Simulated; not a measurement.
# MgSi under changes of volume

One of the cells (17.707 Å³/atom); the others are scaled copies at fixed shape and fractional positions:

```
Si Mg
1.0
     5.33040   -1.48281    0.00000
     5.33040    1.48281    0.00000
    -1.65271    0.00000    4.48063
Si Mg
2 2
Direct
  0.34752 0.34752 0.15837
  0.65248 0.65248 0.84163
  0.10579 0.10579 0.31405
  0.89421 0.89421 0.68595
```

The cell comes from a database or a generator and needn't be the stable form of this composition.

```yaml
Program: an electronic-structure code
Functional: LDA
Potentials_or_basis: built-in PAW
Cutoff: "420 eV (not typed: the program's choice for these potentials)"
k_mesh: 9 × 9 × 6
Occupations: fermi-dirac, width 0.05 eV
Spin: no spin polarisation
```

```csv
volume (Å³/atom),energy over the lowest point (meV/atom),pressure (GPa),largest force (eV/Å)
16.645,1.53,1.5,0.066
16.999,0.00,-0.1,0.114
17.353,?,?,?
17.707,6.31,-2.7,0.198
18.062,13.51,-3.8,0.234
18.416,23.05,-4.8,0.267
18.770,34.69,-5.7,0.297
```

What does the run at 17.353 Å³/atom give?

Energy over the lowest point 1.70 meV/atom; pressure -1.4 GPa; largest force 0.158 eV/Å.

Worked out: A Birch-Murnaghan fit of order 3 (a polynomial in V^(-2/3)) to the other rows has its minimum at 16.98 Å³/atom with B0 = V·E''(V) = 70 GPa and B' = 4.2 at fixed shape and positions, which overstates the stiffness. It gives 1.71 meV/atom at 17.353 Å³/atom, against the run's 1.70, and -dE/dV = -1.4 GPa, against -1.4.

Energies are extrapolated to zero smearing.

Caveats: the PAW data sets come from PBE, with cores solved anew for the run's functional, which leaves a small shift of forces and pressure.

Cost: 7 timed runs behind this (LDA single point; inputs of 4 atoms) needed 3.4 to 4.8 s of wall time each (median 3.8 s), on 2 threads of Arm Neoverse V2. Launch command: `dft run input.yaml --threads 2 --pin off --max-ram 5632MiB --backend cpu --events-out ev --progress --plain --runs-dir out`. The hosts were shared, and the program was a development build.
